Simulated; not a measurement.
# CuPd (Skaergaardite) (Pm-3m): a series of runs

One crystal, CuPd (Skaergaardite), is run at these levels: PBE; tasks: single point.

All numbers are computed with an electronic-structure code; they aren't measurements. Logs are shortened: lines on timing, memory, paths and dates and some standing lists are left out, and cuts for length are marked.

### Step 1. Starting point

It takes space group Pm-3m (No. 221, cubic). The conventional cell has a = 2.988 Å, b = 2.988 Å, c = 2.988 Å, α = 90.00°, β = 90.00°, γ = 90.00°. Around Pd (site symmetry m-3m) lie 8 Cu at 2.59 Å. Around Cu (site symmetry m-3m) lie 8 Pd at 2.59 Å.

### Step 2. Single point, PBE

The input, input.yaml:

```yaml
crystal:
  lattice:
    - [2.988, 0.0, 0.0]
    - [0.0, 2.988, 0.0]
    - [0.0, 0.0, 2.988]
  atoms:
    - { symbol: Pd, position: [0.5, 0.5, 0.5] }
    - { symbol: Cu, position: [0.0, 0.0, 0.0] }
hamiltonian:
  xc: pbe
  pseudopotentials: { kind: paw }
kpoints:
  mp_grid: { grid: [9, 9, 9] }
scf:
  occupations: { method: gaussian, width: 0.027 }
output:
  forces: true
  stress: true
  eigenvalues: true
```

Potentials or basis: built-in PAW.

Started as:

```console
dft run input.yaml --threads 2 --pin off --max-ram 5632MiB --backend cpu --events-out ev --progress --plain --runs-dir out
```

Output:

```text
Warning: RAYON_NUM_THREADS=2 ignored (pool sized by the plan → 2); use --threads N
Engine: dft, aarch64-unknown-linux-gnu
Pseudopotentials: kind: paw
Pseudopotential: Pd, paw, valence charge 18, recommended cutoff 420 eV (normal), Pd.paw
Pseudopotential: Cu, paw, valence charge 19, recommended cutoff 420 eV (normal), Cu.paw
Functional definition: PBE
  parameter kappa = 0.804
  parameter beta = 0.06672455060314922
  exchange = pbe_x(kappa = kappa, mu = beta*pi^2/3)
  correlation = pbe_c(beta = beta)
Crystal: 2 atoms, lattice volume = 26.677 Å³
Basis set: ecut = 420 eV, 485 PW (Γ), exchange–correlation on 40×40×40 points (8 copies of the dense FFT grid, shifted against one another)
Bands: 23, of which v1, the nominal top of the filled ones, is band 19 counted from 1 (18 counted from 0)
Symmetry: 48 space group operations
Space group: Pm-3m (ITA 221), of the structure as read, at distance tolerance 3.0e-5 Å
k-points: 35 of 729
Non-local potential: Pd, projectors of the file, l = 0: 2, l = 1: 2, l = 2: 2, l = 3: 1
Non-local potential: Cu, projectors of the file, l = 0: 3, l = 1: 2, l = 2: 3, l = 3: 1
PAW form: soft (Blöchl's): semilocal exchange-correlation on the pseudo side does not see the compensation charge
PAW one-centre angular grid: Pd, 590 points (default); XC on 64 Gauss nodes
PAW one-centre angular grid: Cu, 590 points (default); XC on 64 Gauss nodes
Initial density: superposition of atomic densities (neutral atoms: chi_scale 0, normalization atom), corrected by the library's trained network
Initial wavefunctions: pseudopotential atomic-orbital guess
Functional: x = pbe(κ = 0.804, μ = 0.2195149727645171), c = pbe(β = 0.06672455060314922)
SCF iter   1: F=—  HF=-13598.237494 eV  |F-HF|=—  |Δ(HF+E_count)|=         —  Δρ=3.41e-3  dr2=3.26e-3  ethr=1.77e-3  ⟨swp⟩=5.9  Hψ=3280  notcnv=0
preconditioner: auto → none  [insulator: Δε(μ)=0.046 eV  Ē_g=10.618 eV  σ=0.027 eV  W_gap=0.77  n_scr=6 (ndim 8)  ℏωp=32.9 eV  f_vac=0.000  D(μ)=1.14/eV (n_scr^D=6)  ε∞_Penn≈10.6]
SCF iter   2: F=—  HF=-13598.237753 eV  |F-HF|=—  |Δ(HF+E_count)|=   2.59e-4  Δρ=9.78e-4  dr2=2.06e-4  ethr=8.82e-6  ⟨swp⟩=2.0  Hψ=1550  notcnv=0  defer=1
SCF iter   3: F=—  HF=-13598.237795 eV  |F-HF|=—  |Δ(HF+E_count)|=   4.19e-5  Δρ=3.40e-4  dr2=1.67e-5  ethr=5.56e-7  ⟨swp⟩=1.3  Hψ=851  notcnv=0  defer=1
SCF iter   4: F=—  HF=-13598.237715 eV  |F-HF|=—  |Δ(HF+E_count)|=   7.95e-5  Δρ=8.21e-5  dr2=9.03e-7  ethr=4.51e-8  ⟨swp⟩=2.1  Hψ=1152  notcnv=0  defer=1
iter 5 did not close the SCF: its close was put off for the readings that it lacked (scf_convergence_deferred on its scf_iter line)
SCF iter   5: F=-13598.237716 eV  HF=-13598.237716 eV  |F-HF|=1.64e-8  |Δ(HF+E_count)|=   4.31e-7  Δρ=1.64e-5  dr2=3.08e-8  ethr=2.44e-9  ⟨swp⟩=2.2  Hψ=1316  notcnv=0  defer=1
SCF iter   6: F=-13598.237716 eV  HF=-13598.237716 eV  |F-HF|=2.04e-10  |Δ(HF+E_count)|=   2.81e-8  Δρ=1.50e-6  dr2=2.69e-10  ethr=8.32e-11  ⟨swp⟩=3.0  Hψ=2658  notcnv=0
SCF 1 converged in 6 iterations: F = -13598.237716 eV  dr2 = 2.69e-10
SCF converged after 6 iterations
Free energy (F): -13598.237716 eV
Harris-Foulkes:  -13598.237716 eV  (|F-HF|=2.04e-10)
Internal energy: -13598.237299 eV  (E = F + TS)
E sigma→0 (E₀):  -13598.237507 eV
Entropy (-TS):   -0.000417 eV (-0.208 meV/atom)
Fermi energy:    17.929646 eV
--- Per-component energies (eV) ---
  E_band       = -486.070914
  E_kinetic    = 814.661457
  E_local      = -5889.599603  (includes V_loc(G=0)·N_el)
  E_nonlocal   = 608.936847
  E_hartree    = 2545.726526
  E_xc         = -258.331605
  E_vxc        = -327.336827  (∫ρ·V_xc dr)
  E_paw        = -5414.784084  (= ΣΔE_a)
  E_vpaw       = -784.184856  (= ΣTr[D̂ρ^β])
  E_aug_tail   = 0.000449  (compensation charges beyond the density's cutoff)
  E_ewald      = -6004.847285
  E_smearing   = -0.000417  (= −TS)
  E_closure    = 0.000000  (closes the sum)
  Σ components = -13598.237716   (vs F -13598.237716, Δ=0.00e0)
--- Forces (eV/Å), atoms counted from 1 ---
  atom   1  Pd     0.00000000    -0.00000000     0.00000000
  atom   2  Cu    -0.00000000     0.00000000    -0.00000000
  max |Σ_I F_I| component: 8.31e-29 eV/Å
--- Stress (GPa, compression-positive) ---
        4.356394      -0.000000       0.000000
       -0.000000       4.356394       0.000000
        0.000000       0.000000       4.356394
  P = ⅓ Tr σ = 4.3564 GPa (43.564 kbar)
--- Band table (eV; the first three rows and the last of 35) ---
  k-point 0: bands = ["-93.7436", "-65.8083", "-51.1195", "-51.1195", "-51.1195", "-31.5042", "-31.5042", "-31.5042", "10.1970", "13.4629", "13.4629", "15.5509", "15.5509", "15.5509", "16.8720", "16.8720", "17.8430", "17.8430", "17.8430", "26.9196", "26.9196", "26.9196", "33.9582"]
  k-point 1: bands = ["-93.7436", "-65.8076", "-51.1204", "-51.1194", "-51.1194", "-31.5151", "-31.5034", "-31.5034", "10.4341", "13.5568", "13.5809", "15.5493", "15.5493", "15.6127", "16.7754", "16.9105", "17.6300", "17.6300", "17.7752", "25.5760", "27.3989", "27.3989", "33.7905"]
  k-point 2: bands = ["-93.7435", "-65.8059", "-51.1228", "-51.1192", "-51.1192", "-31.5425", "-31.5015", "-31.5015", "11.1145", "13.8271", "13.8766", "15.5597", "15.5597", "15.7898", "16.4972", "17.0165", "17.1288", "17.1288", "17.5827", "23.1351", "28.6903", "28.6903", "33.3674"]
  k-point 34: bands = ["-93.7425", "-65.7913", "-51.1261", "-51.1261", "-51.1261", "-31.5761", "-31.5760", "-31.5760", "14.0054", "14.1359", "14.1359", "15.3632", "15.3632", "15.3755", "16.7523", "16.7523", "17.6954", "17.6954", "23.8292", "24.7723", "25.5324", "25.5324", "27.9548"]
```

Run time: 0.75 s. Hardware: 2 threads of Arm Neoverse V1, shared host; peak memory 0.29 GiB.

What came out:

| Item | Value |
| --- | --- |
| Free energy | -13598.2377 eV |
| Pressure | 4.4 GPa |
| Band gap on the k mesh | none (metal or under the smearing width) |

### Step 3. Single point, PBE

Edit input.yaml of step 2 so:

```diff
@@ -14,3 +14,3 @@
 scf:
-  occupations: { method: gaussian, width: 0.027 }
+  occupations: { method: gaussian, width: 0.028 }
 output:
@@ -19 +19,5 @@
   eigenvalues: true
+  write_density: true
+  write_potential: true
+  elf: true
+  volumetric_format: npy
```

Potentials or basis: built-in PAW.

Started as:

```console
dft run input.yaml --threads 2 --pin off --max-ram 5632MiB --backend cpu --events-out ev --progress --plain --runs-dir out
```

Output:

```text
Warning: RAYON_NUM_THREADS=2 ignored (pool sized by the plan → 2); use --threads N
Engine: dft, aarch64-unknown-linux-gnu
Pseudopotentials: kind: paw
Pseudopotential: Pd, paw, valence charge 18, recommended cutoff 420 eV (normal), Pd.paw
Pseudopotential: Cu, paw, valence charge 19, recommended cutoff 420 eV (normal), Cu.paw
Functional definition: PBE
  parameter kappa = 0.804
  parameter beta = 0.06672455060314922
  exchange = pbe_x(kappa = kappa, mu = beta*pi^2/3)
  correlation = pbe_c(beta = beta)
Crystal: 2 atoms, lattice volume = 26.677 Å³
Basis set: ecut = 420 eV, 485 PW (Γ), exchange–correlation on 40×40×40 points (8 copies of the dense FFT grid, shifted against one another)
Bands: 23, of which v1, the nominal top of the filled ones, is band 19 counted from 1 (18 counted from 0)
Symmetry: 48 space group operations
Space group: Pm-3m (ITA 221), of the structure as read, at distance tolerance 3.0e-5 Å
k-points: 35 of 729
Non-local potential: Pd, projectors of the file, l = 0: 2, l = 1: 2, l = 2: 2, l = 3: 1
Non-local potential: Cu, projectors of the file, l = 0: 3, l = 1: 2, l = 2: 3, l = 3: 1
PAW form: soft (Blöchl's): semilocal exchange-correlation on the pseudo side does not see the compensation charge
PAW one-centre angular grid: Pd, 590 points (default); XC on 64 Gauss nodes
PAW one-centre angular grid: Cu, 590 points (default); XC on 64 Gauss nodes
Initial density: superposition of atomic densities (neutral atoms: chi_scale 0, normalization atom), corrected by the library's trained network
Initial wavefunctions: pseudopotential atomic-orbital guess
Functional: x = pbe(κ = 0.804, μ = 0.2195149727645171), c = pbe(β = 0.06672455060314922)
SCF iter   1: F=—  HF=-13598.237510 eV  |F-HF|=—  |Δ(HF+E_count)|=         —  Δρ=3.41e-3  dr2=3.26e-3  ethr=1.77e-3  ⟨swp⟩=5.9  Hψ=3280  notcnv=0
preconditioner: auto → none  [insulator: Δε(μ)=0.046 eV  Ē_g=10.618 eV  σ=0.028 eV  W_gap=0.75  n_scr=6 (ndim 8)  ℏωp=32.9 eV  f_vac=0.000  D(μ)=1.20/eV (n_scr^D=6)  ε∞_Penn≈10.6]
SCF iter   2: F=—  HF=-13598.237769 eV  |F-HF|=—  |Δ(HF+E_count)|=   2.59e-4  Δρ=9.76e-4  dr2=2.05e-4  ethr=8.82e-6  ⟨swp⟩=2.1  Hψ=1535  notcnv=0  defer=1
SCF iter   3: F=—  HF=-13598.237812 eV  |F-HF|=—  |Δ(HF+E_count)|=   4.32e-5  Δρ=3.39e-4  dr2=1.66e-5  ethr=5.55e-7  ⟨swp⟩=1.3  Hψ=851  notcnv=0  defer=1
SCF iter   4: F=—  HF=-13598.237731 eV  |F-HF|=—  |Δ(HF+E_count)|=   8.07e-5  Δρ=8.11e-5  dr2=8.84e-7  ethr=4.47e-8  ⟨swp⟩=2.1  Hψ=1153  notcnv=0  defer=1
iter 5 did not close the SCF: its close was put off for the readings that it lacked (scf_convergence_deferred on its scf_iter line)
SCF iter   5: F=-13598.237732 eV  HF=-13598.237732 eV  |F-HF|=1.58e-8  |Δ(HF+E_count)|=   4.18e-7  Δρ=1.63e-5  dr2=3.08e-8  ethr=2.39e-9  ⟨swp⟩=2.3  Hψ=1328  notcnv=0  defer=1
SCF iter   6: F=-13598.237732 eV  HF=-13598.237732 eV  |F-HF|=2.04e-10  |Δ(HF+E_count)|=   2.77e-8  Δρ=1.51e-6  dr2=2.71e-10  ethr=8.32e-11  ⟨swp⟩=5.9  Hψ=4525  notcnv=0
SCF 1 converged in 6 iterations: F = -13598.237732 eV  dr2 = 2.71e-10
SCF converged after 6 iterations
Free energy (F): -13598.237732 eV
Harris-Foulkes:  -13598.237732 eV  (|F-HF|=2.04e-10)
Internal energy: -13598.237260 eV  (E = F + TS)
E sigma→0 (E₀):  -13598.237496 eV
Entropy (-TS):   -0.000472 eV (-0.236 meV/atom)
Fermi energy:    17.929883 eV
--- Per-component energies (eV) ---
  E_band       = -486.071811
  E_kinetic    = 814.661242
  E_local      = -5889.598024  (includes V_loc(G=0)·N_el)
  E_nonlocal   = 608.936374
  E_hartree    = 2545.725270
  E_xc         = -258.331634
  E_vxc        = -327.336867  (∫ρ·V_xc dr)
  E_paw        = -5414.783651  (= ΣΔE_a)
  E_vpaw       = -784.184091  (= ΣTr[D̂ρ^β])
  E_aug_tail   = 0.000449  (compensation charges beyond the density's cutoff)
  E_ewald      = -6004.847285
  E_smearing   = -0.000472  (= −TS)
  E_closure    = 0.000000  (closes the sum)
  Σ components = -13598.237732   (vs F -13598.237732, Δ=0.00e0)
--- Forces (eV/Å), atoms counted from 1 ---
  atom   1  Pd     0.00000000    -0.00000000     0.00000000
  atom   2  Cu    -0.00000000     0.00000000     0.00000000
  max |Σ_I F_I| component: 1.34e-29 eV/Å
--- Stress (GPa, compression-positive) ---
        4.356476      -0.000000       0.000000
       -0.000000       4.356476       0.000000
        0.000000       0.000000       4.356476
  P = ⅓ Tr σ = 4.3565 GPa (43.565 kbar)
--- Band table (eV; the first three rows and the last of 35) ---
  k-point 0: bands = ["-93.7437", "-65.8083", "-51.1195", "-51.1195", "-51.1195", "-31.5042", "-31.5042", "-31.5042", "10.1970", "13.4629", "13.4629", "15.5509", "15.5509", "15.5509", "16.8720", "16.8720", "17.8429", "17.8429", "17.8429", "26.9196", "26.9196", "26.9196", "33.9582"]
  k-point 1: bands = ["-93.7437", "-65.8076", "-51.1205", "-51.1195", "-51.1195", "-31.5151", "-31.5035", "-31.5035", "10.4341", "13.5568", "13.5809", "15.5493", "15.5493", "15.6126", "16.7753", "16.9105", "17.6300", "17.6300", "17.7752", "25.5760", "27.3989", "27.3989", "33.7905"]
  k-point 2: bands = ["-93.7435", "-65.8059", "-51.1228", "-51.1192", "-51.1192", "-31.5425", "-31.5015", "-31.5015", "11.1145", "13.8271", "13.8765", "15.5597", "15.5597", "15.7898", "16.4971", "17.0164", "17.1288", "17.1288", "17.5827", "23.1351", "28.6903", "28.6903", "33.3674"]
  k-point 34: bands = ["-93.7426", "-65.7913", "-51.1261", "-51.1261", "-51.1261", "-31.5761", "-31.5761", "-31.5761", "14.0054", "14.1359", "14.1359", "15.3631", "15.3631", "15.3755", "16.7522", "16.7522", "17.6953", "17.6953", "23.8292", "24.7722", "25.5324", "25.5324", "27.9547"]
```

rho_z.tsv:

```text
# z_ang	rho[e/angstrom^3]
# format = dft-planar-average/11
# lattice	2.988000000	0.000000000	0.000000000
# lattice	0.000000000	2.988000000	0.000000000
# lattice	0.000000000	0.000000000	2.988000000
# sites	2
# site	46	1.494000000	1.494000000	1.494000000
# site	29	0.000000000	0.000000000	0.000000000
0.000000	3.048566e0
0.149400	2.557553e0
0.298800	1.595022e0
0.448200	8.797282e-1
0.597600	5.644721e-1
0.747000	5.396199e-1
[... 12 lines left out ...]
2.689200	1.595022e0
2.838600	2.557553e0
```

v_z.tsv:

```text
# z_ang	v_es[eV]	v_tot[eV]
# format = dft-planar-average/11
# xc	pbe
# density_cutoff_ev	1680
# datasets	Pd=:simpson_from_first_knot:soft	Cu=:simpson_from_first_knot:soft
# lattice	2.988000000	0.000000000	0.000000000
# lattice	0.000000000	2.988000000	0.000000000
# lattice	0.000000000	0.000000000	2.988000000
# sites	2
# site	46	1.494000000	1.494000000	1.494000000
# site	29	0.000000000	0.000000000	0.000000000
0.000000	8.482136e0	-3.969119e0
0.149400	8.814928e0	-3.498500e0
0.298800	9.790885e0	-2.203900e0
0.448200	1.129272e1	-4.410835e-1
0.597600	1.264608e1	9.412581e-1
0.747000	1.286891e1	9.234523e-1
[... 12 lines left out ...]
2.689200	9.790885e0	-2.203900e0
2.838600	8.814928e0	-3.498500e0
```

Wall time 0.96 s (2 threads of Arm Neoverse V1, shared host); peak memory 0.3 GiB.

What came out:

| Quantity | Value |
| --- | --- |
| Free energy | -13598.2377 eV |
| Pressure | 4.4 GPa |
| Band gap on the k mesh | none (metal or under the smearing width) |
